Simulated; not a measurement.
Space group P3m1 (No. 156). a = 4.254 Å, b = 4.254 Å, c = 5.014 Å, α = 90.00°, β = 90.00°, γ = 120.00°
| atom | site | symmetry | x | y | z |
| --- | --- | --- | --- | --- | --- |
| Sr | 1b | 3m. | 0.3333 | 0.6667 | 0.9986 |
| Ga | 1a | 3m. | 0.0000 | 0.0000 | 0.5566 |
| Ge | 1c | 3m. | 0.6667 | 0.3333 | 0.4353 |
| H | 1a | 3m. | 0.0000 | 0.0000 | 0.9080 |

Equation of state of this SrGaGeH structure (not necessarily the ground state), with shape and atoms relaxed at each volume where symmetry leaves them free. All numbers below come from DFT PBE, scalar-relativistic, plane waves, PAW.

Cutoff 420 eV; k points 9×9×8 on the computed 4-atom cell (Γ-centred); Gaussian smearing, width 0.02 eV; no spin polarisation.

```
V (Å³/atom) E − E(largest V) (meV/atom) P (GPa) gap on mesh (eV)
     17.285                        24.56     7.11              0.39
     17.874                         2.51     4.93              0.44
     18.463                       -12.08     3.04              0.49
     19.053                       -20.20     1.41              0.46
     19.642                       -22.74     0.01              0.39
     20.231                       -20.46    -1.21              0.29
     20.820                       -14.04    -2.26              0.17
     21.606                         0.00    -3.42              0.02
```

Task: Fit a third-order Birch–Murnaghan equation to E(V).

Result: V0 = 19.64 Å³/atom, B0 = 43 GPa, B0' = 3.9.

Cost: 8 runs of about 9.3 core-minutes in all, on Intel Xeon Platinum 8488C (Sapphire Rapids) (shared hosts).